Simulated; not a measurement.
# InTe: response to a displaced atom

Aim: deform InTe (atom 1 (In) moved by (0.141, 0.141, 0.000) Å) and compute stress, forces and field gradients with LAPW, PAW and all-electron datasets made for the crystal.

Program: an electronic-structure code. Level of theory: DFT PBE, scalar-relativistic. These are calculated values, not measurements.

## (1) The structure to begin with

The structure is cubic, space group Pm-3m (No. 221). Conventional cell: a = 3.610 Å, b = 3.610 Å, c = 3.610 Å, α = 90.00°, β = 90.00°, γ = 90.00°. In (site symmetry m-3m) has 8 Te at 3.13 Å as nearest neighbours. Te (site symmetry m-3m) is surrounded by 8 In at 3.13 Å.

Coordinates:

```xyz
2
Lattice="3.6100 0.0000 0.0000 0.0000 3.6100 0.0000 0.0000 0.0000 3.6100" Properties=species:S:1:pos:R:3 pbc="T T T"
In    0.0000    0.0000    0.0000
Te    1.8050    1.8050    1.8050
```

Atoms are numbered in the order of the input: In1, Te2.

## (2) The deformed structure

Space group Pm-3m before, Amm2 after.

## (3) LAPW, all electrons

input.yaml reads:

```yaml
crystal:
  lattice:
    - [3.61, 0.0, 0.0]
    - [0.0, 3.61, 0.0]
    - [0.0, 0.0, 3.61]
  atoms:
    - { symbol: In, position: [0.0391747922, 0.0391747922, 0.0] }
    - { symbol: Te, position: [0.5, 0.5, 0.5] }
kpoints:
  mp_grid: { grid: [10, 10, 10] }
scf:
  occupations: { method: fermi_dirac, width: 0.05 }
hamiltonian:
  xc: pbe
  pseudopotentials: { kind: all_electron, lapw: { basis_error: 0.001 } }
output:
  forces: true
  stress: true
  eigenvalues: true
```

## (4) Frozen-core PAW

Changes to input.yaml since step 3:

```diff
@@ -14,3 +14,3 @@
   xc: pbe
-  pseudopotentials: { kind: all_electron, lapw: { basis_error: 0.001 } }
+  pseudopotentials: { kind: paw }
 output:
@@ -19 +19,2 @@
   eigenvalues: true
+  efg: { contact_densities: true }
```

## (5) All-electron PAW on datasets made for the crystal

Changes to input.yaml since step 4:

```diff
@@ -14,3 +14,3 @@
   xc: pbe
-  pseudopotentials: { kind: paw }
+  pseudopotentials: { kind: all_electron, datasets: crystal }
 output:
```

(Steps that only read results are left out.)

**Question.** What will these runs give? Wanted: pressure; largest shear or deviatoric stress; force on In1 along the move.

As calculated:

| quantity | value |
| --- | --- |
| pressure | LAPW 14.94, PAW 14.93, crystal datasets 14.94 GPa |
| largest shear or deviatoric stress (LAPW) | 0.86 GPa |
| force on In1 along the move | -0.509 eV/Å |

The force on In1 points against the move, a stiffness of 2.54 eV/Å² with all periodic images moving together. No run of the undeformed cell stands beside it, so the pressure holds what the given cell had before the change. PAW: stress within 0.01 GPa of LAPW, forces within 1 meV/Å. Crystal datasets: stress within 0.01 GPa of LAPW, forces within 1 meV/Å. Spin-orbit coupling is left out, though the cell holds Te; in elements this heavy it can shift bands and gaps by tenths of an eV.

Run times: 3 timed runs behind this (inputs of 2 atoms) needed 23 to 82 s of wall time each, on one thread (processor not recorded). The program was a development build.
